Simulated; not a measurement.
Here is a calculation.

The input input.yaml:

```yaml
crystal:
  lattice:
    - [4.52053103, 0.0, 0.0]
    - [0.0, 4.52053103, 0.0]
    - [0.0, 0.0, 4.52053103]
  atoms:
    - { symbol: Cs, position: [0.0, 0.0, 0.0] }
    - { symbol: Ca, position: [0.5, 0.5, 0.5] }
    - { symbol: F, position: [0.5, 0.5, 0.0] }
    - { symbol: F, position: [0.5, 0.0, 0.5] }
    - { symbol: F, position: [0.0, 0.5, 0.5] }
hamiltonian:
  xc: pbe
  pseudopotentials: { kind: paw }
kpoints:
  mp_grid: { grid: [6, 6, 6] }
scf:
  occupations: { method: fermi_dirac, width: 0.05 }
output:
  forces: true
  stress: true
  eigenvalues: true
```

Potentials or basis: built-in PAW.

Run with:

```bash
$ dft run input.yaml --threads 2 --pin off --max-ram 5120MiB --backend cpu --events-out ev --progress --plain --runs-dir out
```

(1) What does it give for the band gap on the k mesh?

(2) Estimate the pressure.

Results:

(1) 7.18 eV, indirect (least direct gap 7.21 eV).

(2) 2.0 GPa.

Caveat: the pressure holds a Pulay correction of +0.4 GPa for the finite cutoff; spin-orbit coupling is left out, which moves the levels of the heavy elements.

Run time: the PBE single point behind this (5 atoms in its input) took 2.3 s of wall time on 2 threads of Intel Xeon at 2.7 GHz, with a peak memory of 0.4 GiB. The host was shared, and the program was a development build.
